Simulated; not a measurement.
The system is PbO (Litharge).

```
CELL_PARAMETERS angstrom
3.99000 0.00000 0.00000
0.00000 3.99000 0.00000
0.00000 0.00000 5.01000
ATOMIC_POSITIONS crystal
Pb 0.50000 0.00000 0.76000
Pb 0.00000 0.50000 0.24000
O 0.50000 0.50000 0.00000
O 0.00000 0.00000 0.00000
```

Base run:

| Quantity | Value |
| --- | --- |
| Program | unnamed code |
| Functional | PBE |
| Potentials or basis | built-in PAW |
| Cutoff | 420 eV (not typed: the program's choice for these potentials) |
| k mesh | 7 × 7 × 6 |
| Occupations | fermi-dirac, width 0.05 eV |
| Spin | no spin polarisation |

Its results: band gap on the k mesh 1.41 eV, indirect (least direct gap 2.39 eV); pressure 3.0 GPa; largest force 0.010 eV/Å.

Question: The run is repeated on the same cell with these changes: functional from PBE to r2SCAN; cutoff from 420 eV (not typed: the program's choice for these potentials) to 500 eV (not typed: the program's choice for these potentials). What comes out?

Answer: Band gap on the k mesh 1.71 eV, indirect (least direct gap 2.80 eV); pressure -0.3 GPa; largest force 0.395 eV/Å.

r2SCAN gives the wider gap, since meta-GGAs in the generalised Kohn-Sham scheme recover part of the derivative discontinuity.

Caveats: the k mesh misses the band edges, so the gap on the mesh is wider than the one along the path; spin-orbit coupling is left out, which as a rule narrows the gap of such compounds by several tenths of an eV; the PAW data sets come from PBE, with cores solved anew for the run's functional, which leaves a small shift of forces and pressure (some runs).

Wall times with 4 atoms in the input: PBE band structure, 4.3 s; r2SCAN band structure, 8 s. They ran on 2 threads of Intel Xeon Platinum 8488C (Sapphire Rapids). Launch command: `dft run input.yaml --threads 2 --pin off --max-ram 5632MiB --backend cpu --events-out ev --progress --plain --runs-dir out`. The times give a sense of scale, and aren't a controlled comparison. The hosts were shared, so the times are rough. The program was a development build.
